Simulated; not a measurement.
Wanted: the native input for a run.

| Item | Value |
| --- | --- |
| Task | band structure |
| Functional | PBEsol |
| Potentials or basis | built-in PAW |
| Cutoff | 420 eV (not typed: the program's choice for these potentials) |
| k mesh | 6 × 6 × 9 |
| Occupations | fermi-dirac, width 0.05 eV |
| Spin | no spin polarisation |
| Hubbard terms | Ta d U = 4 eV |
| Path | [["G", "X", "M", "G", "Z", "R", "A", "Z"], ["X", "R"], ["M", "A"]] |
| Points for each segment of the path | 14 |
| Hubbard projectors | ortho-atomic (the default) |
| Double counting | fll (the default) |

The system is TaO2.

```
Ta O
1.0
     5.00715    0.00000    0.00000
     0.00000    5.00715    0.00000
     0.00000    0.00000    2.87610
Ta O
2 4
Direct
  0.50000 0.50000 0.00000
  0.00000 0.00000 0.50000
  0.78528 0.78528 0.00000
  0.21472 0.21472 0.00000
  0.28528 0.71472 0.50000
  0.71472 0.28528 0.50000
```

The cell comes from a database or a generator and needn't be the stable form of this composition.

These files were run (other wordings do the same):

input.yaml

```yaml
crystal:
  lattice:
    - [5.007146, 0.0, 0.0]
    - [0.0, 5.007146, 0.0]
    - [0.0, 0.0, 2.876101]
  atoms:
    - { symbol: Ta, position: [0.5, 0.5, 0.0] }
    - { symbol: Ta, position: [0.0, 0.0, 0.5] }
    - { symbol: O, position: [0.785276, 0.785276, 0.0] }
    - { symbol: O, position: [0.214724, 0.214724, 0.0] }
    - { symbol: O, position: [0.285276, 0.714724, 0.5] }
    - { symbol: O, position: [0.714724, 0.285276, 0.5] }
hamiltonian:
  xc: pbesol
  pseudopotentials: { kind: paw }
  hubbard: { sites: [{ species: Ta, l: d, u_eff: 4.0 }] }
kpoints:
  mp_grid: { grid: [6, 6, 9] }
  band_path:
    path:
      - [[0.0, 0.0, 0.0], [0.0, 0.5, 0.0], [0.5, 0.5, 0.0], [0.0, 0.0, 0.0], [0.0, 0.0, 0.5], [0.0, 0.5, 0.5], [0.5, 0.5, 0.5], [0.0, 0.0, 0.5]]
      - [[0.0, 0.5, 0.0], [0.0, 0.5, 0.5]]
      - [[0.5, 0.5, 0.0], [0.5, 0.5, 0.5]]
    npoints: 14
scf:
  occupations: { method: fermi_dirac, width: 0.05 }
  n_extra_bands: 15
output:
  forces: true
  stress: true
  eigenvalues: true
  fatbands: true
```

Potentials or basis: built-in PAW.

The run is started by

```sh
$ dft run input.yaml --threads 2 --pin off --max-ram 5632MiB --backend cpu --events-out ev --progress --plain --runs-dir out
```

Results of the run:

```yaml
Pressure: -3.9 GPa
Largest_force: 0.145 eV/Å
Band_gap_on_the_k_mesh: none (metal or under the smearing width)
```

Caveat: the pressure holds a Pulay correction of +0.7 GPa for the finite cutoff; spin-orbit coupling is left out, which moves the levels of the heavy elements; U without spin polarisation on a metal has little footing; the PAW data sets come from PBE, with cores solved anew for the run's functional, which leaves a small shift of forces and pressure.

Run time: 14 s on 2 threads of Arm Neoverse V1 (shared host), peak memory 0.55 GiB.
